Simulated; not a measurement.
## NaGa: what symmetry allows forces and stress to be

```yaml
crystal:
  lattice:
    - [3.07296, -3.39483, 0.00000]
    - [3.07296, 3.39483, 0.00000]
    - [0.00000, 0.00000, 5.07941]
  atoms:
    - { symbol: Na, position: [0.60084, 0.39916, 0.25000] }
    - { symbol: Na, position: [0.40346, 0.59654, 0.75000] }
    - { symbol: Ga, position: [0.12194, 0.87806, 0.25000] }
    - { symbol: Ga, position: [0.87376, 0.12624, 0.75000] }
```

All numbers below come from an electronic-structure code, DFT PBE, scalar-relativistic, plane waves, PAW.

Plane waves to 420 eV, a k mesh through Γ of 10×10×10 on the computed 4-atom cell and Gaussian smearing (0.10 eV); no spin polarisation.

This distorted cell has space group Amm2, with 4 operations.

Without a calculation: in which directions can each atom feel a force?

A force must be left unchanged by every operation that keeps its atom in place, so it lies in the space that those operations leave fixed. Atoms that the group maps onto each other feel forces of one size.
```
atom site symmetry operations at the site equivalent to atom allowed force (Cartesian)
 Na1            mm2                       4                   1   along (0.00, 1.00, 0.00)
 Na2            mm2                       4                   2   along (0.00, 1.00, 0.00)
 Ga3            mm2                       4                   3   along (0.00, 1.00, 0.00)
 Ga4            mm2                       4                   4   along (0.00, 1.00, 0.00)
```

That leaves 4 independent force components of 12, tied by 1 condition that the forces sum to zero, so 3 remain. A relaxation in this cell that keeps the symmetry moves the atoms in these directions alone.

And the stress tensor?

It must be invariant under the point group, which leaves 3 independent components: yz, xz, xy vanish.

Do the computed values obey this?

Yes. Forces (eV/Å):
```
Na1  0.000 -0.429  0.000
Na2  0.000  0.482  0.000
Ga3  0.000  0.588  0.000
Ga4  0.000 -0.641  0.000
```

Stress (GPa, compression positive, xx yy zz yz xz xy): -0.32 -2.56 -0.71 0.00 0.00 0.00. The program imposes the same operations on density, forces and stress, so this confirms the analysis and is no independent test of the calculation.

The PBE single point behind this (4 atoms in its input) took 77 s on one thread (processor not recorded). The command was `dft run input.yaml --threads 1 --pin off --max-ram 1331MiB --backend cpu --events-out ev --progress --plain --runs-dir out`. The program was a development build.
